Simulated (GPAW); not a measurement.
Runs of GPAW 26.7.0 on PtS. Symmetry: P4_2/mmc, No. 131, tetragonal system. Conventional cell: a = 3.494 Å, b = 3.494 Å, c = 6.116 Å, α = 90.00°, β = 90.00°, γ = 90.00°. Around Pt (site symmetry mmm) lie 4 S at 2.32 Å. S (site symmetry -4m2) has 4 Pt at 2.32 Å as nearest neighbours. The cell comes from a database or a generator and needn't be the stable form of this composition.

| level | potentials or basis | gap on the mesh (eV) |
| --- | --- | --- |
| RPBE | the program's PAW data sets (release 1.2.1) made for this functional, pw | 0.41 |
| LDA | the program's PAW data sets (release 1.2.1) made for this functional, pw | (a) |
| AM05 | PAW data sets generated in the run's folder for this functional, pw | 0.34 |
| PBEsol | PAW data sets generated in the run's folder for this functional, pw | 0.34 |

Alike in all rows: task dielectric tensor; no spin polarisation; cell as given; k mesh 6 × 6 × 3; cutoff (eV) 500; smearing fermi-dirac 0.001 eV.

Estimate the missing entries.

(a) 0.30.

Caveats: the gap is small at this level, which inflates the dielectric constant; the long-wavelength limit can be off by several per cent where d states take part; spin-orbit coupling is left out, which moves the levels of the heavy elements; an odd mesh through Γ misses points on the zone boundary, where band edges often lie.

A k mesh can miss the band edges, and the runs leave out spin-orbit coupling on Pt.

Runs at the PBE level aren't shown here.

Time and hardware: 4 timed runs behind this (inputs of 4 atoms) took 3.8 to 4.5 min of wall time each, on one thread of Intel Xeon at 2.5 GHz (Skylake/Cascade Lake). The hosts were shared with other jobs.
